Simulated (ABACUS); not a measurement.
**SiRu in ABACUS: the effect of functional**

The system is SiRu.

```xyz
2
Lattice="2.9161 0.0000 0.0000 0.0000 2.9161 0.0000 0.0000 0.0000 2.9161" Properties=species:S:1:pos:R:3 pbc="T T T"
Ru    0.0000    0.0000    0.0000
Si    1.4581    1.4581    1.4581
```

The cell comes from a database or a generator and needn't be the stable form of this composition.

Alike in all runs:

```yaml
Program: ABACUS 3.10.1
Task: single point
Potentials_or_basis: SG15 ONCV 1.2 PBE
Cutoff: 1143 eV
Density_cutoff: 4572 eV
Basis: plane waves
k_mesh: 6 × 6 × 6
Occupations: fermi-dirac, width 0.05 eV
Spin: no spin polarisation
```

```tsv
functional	pressure (GPa)
LDA	?
PBEsol	0.3
TPSS	3.3
r2SCAN	0.2
```

Task: What does the run with functional LDA give?

Result: Pressure -2.4 GPa.

Caveats: the potentials were made for another functional, which shifts forces and pressure.

Run times: 4 timed runs behind this (inputs of 2 atoms) took 3.5 to 14 s of wall time each, on 4 MPI ranks of Intel Xeon Platinum 8375C (Ice Lake). The hosts were shared, so the times are rough.
